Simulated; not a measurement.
Runs of the program on Ga2O3. The typed cell holds 10 atoms: a = 5.282 Å, b = 5.069 Å, c = 5.559 Å, α = 62.66°, β = 59.82°, γ = 57.09°.

```csv
task,level,cell,k mesh,points for each segment of the path,mesh quality,gap on the mesh (eV),pressure (GPa),relaxed volume (Å³/atom),largest force (eV/Å)
band structure,LDA,as given,7 × 7 × 6,10,not flagged,(b),(a),-,4.53
single point,PBE,as given,3 × 3 × 3,-,coarse,1.49,(c),-,4.97
relaxation of cell and atoms,PBEsol,relaxed,7 × 7 × 6,-,not flagged,2.70,0.0,9.71,-
relaxation of cell and atoms,BLYP+D3(BJ),relaxed,7 × 7 × 6,-,not flagged,2.56,0.0,9.97,-
```

Alike in all rows: potentials or basis built-in PAW; no spin polarisation; cutoff (eV) 420; smearing fermi-dirac 0.05 eV.

Task: Fill in the values left out.

Result: (a) -13.5; (b) 1.37; (c) -0.7.

Caveats: some runs use coarse meshes; the PAW data sets come from PBE, with cores solved anew for the run's functional, which leaves a small shift of forces and pressure (some runs); odd divisions of the mesh miss points on the zone boundary, where band edges often lie, so the gap on the mesh can be too wide (some runs); forces of over 1 eV/Å show positions far from the minimum, so gaps and moduli don't describe the material at rest (some runs); the plane-wave basis is chosen anew once the cell has moved, so the energies of steps on either side of that aren't comparable (some runs).

A k mesh can miss the band edges, and the runs leave out spin-orbit coupling on Ga.

Wall time of the runs with 10 atoms in the input: PBE single point, 2.4 s; LDA band structure, 56 s; PBEsol cell relaxation, 6.4 min; BLYP+D3(BJ) cell relaxation, 6.4 min. They ran on 4 threads of Arm Neoverse V1. Launch command: `dft run input.yaml --threads 4 --pin off --max-ram 11264MiB --backend cpu --events-out ev --progress --plain --runs-dir out`. The times give a sense of scale, and aren't a controlled comparison. The hosts were shared, and the program was a development build.
